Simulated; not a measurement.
**ScH11Br2O6: 45Sc nuclear quadrupole resonance**

Cell: a measured structure from the Crystallography Open Database (COD) whose atoms were relaxed with PBE, the cell held.

```cif
data_ScH11Br2O6
_symmetry_space_group_name_H-M 'P-1'
_symmetry_Int_Tables_number 2
_cell_length_a 7.4120
_cell_length_b 8.3680
_cell_length_c 8.6270
_cell_angle_alpha 95.120
_cell_angle_beta 114.560
_cell_angle_gamma 101.330
loop_
_atom_site_label
_atom_site_type_symbol
_atom_site_symmetry_multiplicity
_atom_site_Wyckoff_symbol
_atom_site_fract_x
_atom_site_fract_y
_atom_site_fract_z
Sc Sc 2 i 0.8782 0.8402 0.3263
H3 H 2 i 0.0563 0.8255 0.6757
H5 H 2 i 0.0780 0.8423 0.1044
H7 H 2 i 0.1627 0.0240 0.2200
H9 H 2 i 0.4603 0.8359 0.0970
H11 H 2 i 0.5720 0.0189 0.2069
H13 H 2 i 0.5991 0.5440 0.3405
H15 H 2 i 0.6295 0.6897 0.4861
H17 H 2 i 0.2008 0.6782 0.4778
H19 H 2 i 0.0381 0.5503 0.3035
H21 H 2 i 0.6647 0.6819 0.9673
H23 H 2 i 0.7506 0.5422 0.0652
Br25 Br 2 i 0.8679 0.3134 0.0873
Br27 Br 2 i 0.4655 0.2481 0.3023
O29 O 2 i 0.0330 0.9019 0.5934
O31 O 2 i 0.0562 0.9193 0.1855
O33 O 2 i 0.5965 0.9134 0.1714
O35 O 2 i 0.6559 0.6641 0.3846
O37 O 2 i 0.0605 0.6523 0.3829
O39 O 2 i 0.7148 0.6484 0.0817
```

One atom of each set is listed.

All values are calculated (DFT, PBE, plane waves and PAW, scalar-relativistic, 420 eV cutoff, Γ-centred 4×3×3 k-points, Fermi–Dirac smearing 0.02 eV), not measured.

45Sc: I = 7/2, Q = -220.0 mb (year-2017 value). Static lattice, zero field.

(1) At which frequencies do the 45Sc NQR lines lie?

Answers

(1) For I = 7/2 and η = 0 the lines are |C_Q|/14 times 1, 2 and 3; η shifts the lowest up most. At large η the states mix, and weaker lines appear at sums of the main ones; lines under 5 % of the strongest are left out.

```tsv
site	atoms	V_zz (10²¹ V/m²)	C_Q (MHz)	η	line frequencies (MHz)
Sc	2	3.02	-16.1	0.58	2.09, 2.10, 3.32, 4.19
```

The entry's hydrogen positions were far off; the other atoms hardly move on relaxation.

The run behind this (40 atoms in its input) needed 9.2 min (wall time) on one thread of Intel Xeon Platinum 8488C (Sapphire Rapids). Launch command: `dft run input.yaml --threads 1 --pin off --max-ram 3072MiB --backend cpu --events-out ev --progress --plain --runs-dir out`. The host was shared, so the time is rough. The program was a development build.
